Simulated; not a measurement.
Input of a run:

input.yaml

```yaml
crystal:
  lattice:
    - [3.5098476785, 0.0, 0.0]
    - [-1.7549238393, 3.039617253, 0.0]
    - [0.0, 0.0, 6.59959885]
  atoms:
    - { symbol: Ta, position: [0.0, 0.0, 0.0] }
    - { symbol: Se, position: [0.3333333333, 0.6666666667, 0.24660727] }
    - { symbol: Se, position: [0.6666666667, 0.3333333333, 0.75339273] }
hamiltonian:
  xc: pbe
  pseudopotentials: { kind: paw }
kpoints:
  mp_grid: { grid: [9, 9, 4] }
scf:
  occupations: { method: gaussian, width: 0.018 }
output:
  forces: true
  stress: true
  eigenvalues: true
```

Potentials or basis: built-in PAW.

Command:

```sh
$ dft run input.yaml --threads 2 --pin off --max-ram 5632MiB --backend cpu --events-out ev --progress --plain --runs-dir out
```

**Question.** What does it give for the largest force?

**Answer.** 0.311 eV/Å.

**Question.** Predict the pressure.

**Answer.** 1.2 GPa.

Stress tensor (GPa, compression positive):
```
0.52 0.00 0.00
0.00 0.52 0.00
0.00 0.00 2.68
```

Caveat: this functional lacks dispersion, which binds the layers, so the pressure and a relaxed spacing across them are unreliable. Spin-orbit coupling is left out, which matters for the levels of Ta.

Run time: a run of the PBE single point behind this (3 atoms in its input) needed 3 s on 2 threads of Intel Xeon at 2.7 GHz, with a peak memory of 0.41 GiB. The host was shared, so the time is rough. The program was a development build.
